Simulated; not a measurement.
LiPb:

```xyz
2
Lattice="2.4935 1.4396 2.0627 -2.4935 1.4396 2.0627 0.0000 -2.8792 2.0627" Properties=species:S:1:pos:R:3 pbc="T T T"
Pb    0.0000    0.0000    0.0000
Li    0.0000    0.0000    3.0940
```

```yaml
Program: an electronic-structure code
Task: single point
Functional: PBE
Potentials_or_basis: built-in PAW
Cutoff: "420 eV (not typed: the program's choice for these potentials)"
k_mesh: 8 × 8 × 8
Occupations: fermi-dirac, width 0.05 eV
Spin: no spin polarisation
```

On this cell: pressure 1.0 GPa; largest force under 0.003 eV/Å; band gap on the k mesh none (metal or under the smearing width).

The same run follows on a disturbed copy (atoms moved at random, drawn with an rms of 0.05 Å):

```
CELL_PARAMETERS angstrom
2.49350 1.43962 2.06267
-2.49350 1.43962 2.06267
0.00000 -2.87925 2.06267
ATOMIC_POSITIONS crystal
Pb 0.99630 0.99446 0.99675
Li 0.49442 0.50779 0.50616
```

Problem. What changes?

Solution. The energy (extrapolated to zero smearing) moves by +1.3 meV/atom; pressure 1.0 GPa; largest force 0.088 eV/Å; band gap on the k mesh none (metal or under the smearing width).

Forces on the atoms (eV/Å):
```
Pb  -0.060 -0.017  0.061
Li   0.060  0.017 -0.061
```

Stress tensor (GPa, compression positive):
```
 1.06  0.03  0.00
 0.03  1.03 -0.01
 0.00 -0.01  0.81
```

Of two timed runs behind this (PBE single point; inputs of 2 atoms), the shorter took 1.4 s of wall time and the longer 7.3 s, on 2 threads of Arm Neoverse V1. Launch command: `dft run input.yaml --threads 2 --pin off --max-ram 5120MiB --backend cpu --events-out ev --progress --plain --runs-dir out`. The hosts were shared, so the times are rough. The program was a development build.
